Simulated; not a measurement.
From a trial cell to the properties of zircon-structured LuPO₄

**What was measured.** A measured cell of tetragonal LuPO4 (space group I4_1/amd) at 298.15 K, from the Crystallography Open Database (2009, doi:10.2138/am.2009.2899), has a, c = 6.790, 5.956 Å and 11.44 Å³/atom.

Level of theory: DFT, PBE, scalar-relativistic, no spin polarisation; plane waves to 420 eV with PAW datasets, 6×6×6 k-mesh, Gaussian smearing of 0.05 eV; PAW files: the program's generated set soft_2.

The start was a prototype's sites filled with these elements; the Crystallography Open Database holds the compound in this structure.

The first cell, 2 % over the database's volume:

```cif
data_structure
_symmetry_space_group_name_H-M 'P 1'
_symmetry_Int_Tables_number 1
_cell_length_a 5.6733
_cell_length_b 5.6733
_cell_length_c 5.6733
_cell_angle_alpha 106.902
_cell_angle_beta 106.902
_cell_angle_gamma 114.743
_cell_volume 139.67
loop_
_atom_site_label
_atom_site_type_symbol
_atom_site_fract_x
_atom_site_fract_y
_atom_site_fract_z
_atom_site_occupancy
P1 P 0.50000 0.50000 0.00000 1
P2 P 0.25000 0.75000 0.50000 1
Lu1 Lu 0.75000 0.25000 0.50000 1
Lu2 Lu 0.00000 0.00000 0.00000 1
O1 O 0.13610 0.32010 0.81600 1
O2 O 0.61390 0.92990 0.68400 1
O3 O 0.24590 0.92990 0.31600 1
O4 O 0.50410 0.32010 0.18400 1
O5 O 0.67990 0.86390 0.18400 1
O6 O 0.07010 0.75410 0.68400 1
O7 O 0.07010 0.38610 0.31600 1
O8 O 0.67990 0.49590 0.81600 1
```

The runs in order:

```
run  level  k-mesh                    kind  V (Å³/atom)  P (GPa)  E − E(final) (meV/atom)  gap on the mesh (eV)
  1    PBE   6×6×6  cell and atoms relaxed        11.84      0.0                      0.0                  5.82
```

Cell and atoms are those of this level's equilibrium.

The final structure (symmetry read at 0.01 Å). It takes space group I4_1/amd (No. 141, tetragonal). The conventional cell has a = 6.882 Å, b = 6.882 Å, c = 5.997 Å, α = 90.00°, β = 90.00°, γ = 90.00°. P (site symmetry -4m2) has 4 O at 1.56 Å as nearest neighbours. Lu (site symmetry -4m2) is surrounded by 8 O at 2.29 to 2.36 Å. Around O (site symmetry m) lie 1 P at 1.56 Å. (Neighbours are counted to 15 % beyond the shortest distance.)

| atom | site | symmetry | x | y | z |
| --- | --- | --- | --- | --- | --- |
| P | 4b | -4m2 | 0.0000 | 0.0000 | 0.5000 |
| Lu | 4a | -4m2 | 0.0000 | 0.5000 | 0.2500 |
| O | 16h | .m. | 0.5000 | 0.3242 | 0.8370 |

- At the final geometry the gap, band path included, is 5.83 eV.
- The equation of state gives B0 = 134 GPa.
- The elastic tensor is positive definite (smallest eigenvalue 23 GPa).
- Against the elements' standard states, run alike and uncorrected, the formation energy is -2.96 eV/atom.
- The runs in the table took roughly 4 core-minutes.

**Why it comes out so.**

Within 0.6 eV of the edges the projected states are 93 % O 2p at the top of the valence band and 36 % Lu 5d at the bottom of the conduction band. The conduction edge mixes several shells, so no single label fits the gap.

**Against experiment.** PBE gives 6.882, 5.997 Å and 11.84 Å³/atom, +3.5 % in volume (+1.1 % in length) from the database's cell. PBE usually overestimates volumes by a few per cent.

Kohn–Sham gaps of semilocal functionals lie under measured ones, often by a third or more. Scalar-relativistic only: spin–orbit splittings of the heavy atoms' levels are missing.

Hardware used for the timed run behind this: 4 threads of Arm Neoverse V2. The host was shared, and the program was a development build.
